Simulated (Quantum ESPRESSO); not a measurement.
The system is VClO.

```xyz
6
Lattice="3.3000 0.0000 0.0000 0.0000 3.7800 0.0000 0.0000 0.0000 7.9100" Properties=species:S:1:pos:R:3 pbc="T T T"
V     1.6500    0.0000    7.0019
V     0.0000    1.8900    0.9081
Cl    0.0000    0.0000    5.3163
Cl    1.6500    1.8900    2.5937
O     0.0000    0.0000    0.3623
O     1.6500    1.8900    7.5477
```

Base run:

- Program: Quantum ESPRESSO 7.5
- Functional: PBEsol
- Potentials or basis: GBRV 1.5 PBEsol
- Cutoff: 612 eV
- Density cutoff: 4898 eV
- k mesh: 8 × 7 × 4
- Occupations: fermi-dirac, width 0.05 eV
- Spin: collinear spin, ferromagnetic start
- Starting moments: [2.0, 2.0, 0.0, 0.0, 0.0, 0.0] μB

Its results: band gap on the k mesh none (metal or under the smearing width); pressure -2.8 GPa; net moment 4.00 μB per cell; site moments V +1.51; Cl -0.01; O -0.03 μB; largest force 0.285 eV/Å.

Q: The run is repeated on the same cell with these changes: functional from PBEsol to LDA; potentials or basis from GBRV 1.5 PBEsol to GBRV 1.5 LDA. What comes out?

A: Band gap on the k mesh none (metal or under the smearing width); pressure -6.6 GPa; net moment 4.00 μB per cell; site moments V +1.49; Cl -0.00; O -0.01 μB; largest force 0.494 eV/Å.

Caveats: semilocal functionals often make such compounds metallic where correlation or magnetic order opens a gap, which also shifts bond lengths.

Wall time of the runs with 6 atoms in the input: PBEsol single point, 3 min; LDA band structure, 4.8 min. They ran on 2 MPI ranks of Arm Neoverse V2. Each time covers all that its run computed. The hosts were shared with other jobs, which can slow a run.
